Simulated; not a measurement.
# How far is PAW off for TaCo3?

```yaml
crystal:
  lattice:
    - [3.67000, 0.00000, 0.00000]
    - [0.00000, 3.67000, 0.00000]
    - [0.00000, 0.00000, 3.67000]
  atoms:
    - { symbol: Ta, position: [0.00000, 0.00000, 0.00000] }
    - { symbol: Co, position: [0.00000, 0.50000, 0.50000] }
    - { symbol: Co, position: [0.50000, 0.00000, 0.50000] }
    - { symbol: Co, position: [0.50000, 0.50000, 0.00000] }
```

Atom numbers follow the list: Ta1, Co2, Co3, Co4.

The cell comes from COD entry 1525075, which wasn't checked; take it as a given geometry.

No spin–orbit coupling, which matters for the heavy atoms here.

Methods: DFT, PBE, PAW with the program's default frozen-core files, scalar-relativistic; DFT, PBE, all-electron PAW with datasets made for the crystal, scalar-relativistic; DFT, PBE, all-electron LAPW, scalar-relativistic.

For PAW: a Γ-centred 9×9×9 k mesh, Fermi–Dirac smearing of 0.08 eV, cutoff 420 eV, spin-polarised from start moments Co2 2, Co3 2, Co4 2 μB (the moments died away, and the run ended non-magnetic). The crystal-made all-electron datasets (AE datasets) take a cutoff of 420 eV at this cell. LAPW targets a basis error of 0.5 meV/atom. The runs share mesh, smearing and spin set-up. Plane-wave (PAW) pressures include the program's estimate of the Pulay term.

Stress and pressure are positive in compression.

Levels count from the Fermi level.

```csv
quantity,PAW,AE datasets,LAPW
pressure (GPa),-6.43,-6.38,-6.38
highest filled level at Γ (eV),-0.240,-0.241,-0.241
lowest empty level at Γ (eV),0.212,0.213,0.213
highest filled level at X (eV),-0.082,-0.083,-0.083
lowest empty level at X (eV),0.496,0.495,0.495
```

PAW's pressure differs from the LAPW value by -0.05 GPa.

Run times: 3 timed runs behind this (inputs of 4 atoms) needed 72 s to 3.8 min of wall time each, on one thread (processor not recorded). The program was a development build.
